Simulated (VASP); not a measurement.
Input of a VASP 6.6.1 run:

Contents of INCAR:

```
PREC = Accurate
ENCUT = 520
EDIFF = 1E-7
ISMEAR = 0
SIGMA = 0.1
LREAL = F
LASPH = T
NELM = 120
ALGO = Normal
ISIF = 3
LWAVE = F
LCHARG = F
GGA = PE
IBRION = 2
NSW = 60
EDIFFG = -0.005
POTIM = 0.3
```

The input KPOINTS:

```
regular mesh
0
Gamma
  8 8 8
```

POSCAR

```
ScAs                                    
1.0
    0.0000000000      2.7449084133      2.7449084133
    2.7449084133      0.0000000000      2.7449084133
    2.7449084133      2.7449084133     -0.0000000000
  Sc              As            
     1     1
Direct
     0.0000000000000000    0.0000000000000000    0.0000000000000000
     0.5000000000000000    0.5000000000000000    0.5000000000000000
```

Potentials or basis: VASP PAW PBE potentials, release 64 (Sc_sv, As).

Run with:

```sh
$ cat potpaw_PBE.64/Sc_sv/POTCAR potpaw_PBE.64/As/POTCAR > POTCAR
$ mpirun -np 1 vasp_std > vasp.out
```

What does it give for the band gap on the k mesh?

None (metal or under the smearing width).

Final structure:
```xyz
2
Lattice="0.0000 2.7449 2.7449 2.7449 0.0000 2.7449 2.7449 2.7449 0.0000" Properties=species:S:1:pos:R:3 pbc="T T T"
Sc    0.0000    0.0000    0.0000
As    2.7449    2.7449    2.7449
```

Caveat: the relaxation stopped at its first step, so nothing moved.

Run time: the PBE cell relaxation behind this (2 atoms in its input) took 12 s of wall time on one MPI rank of Intel Xeon Platinum 8488C (Sapphire Rapids). The host was shared, so the time is rough.
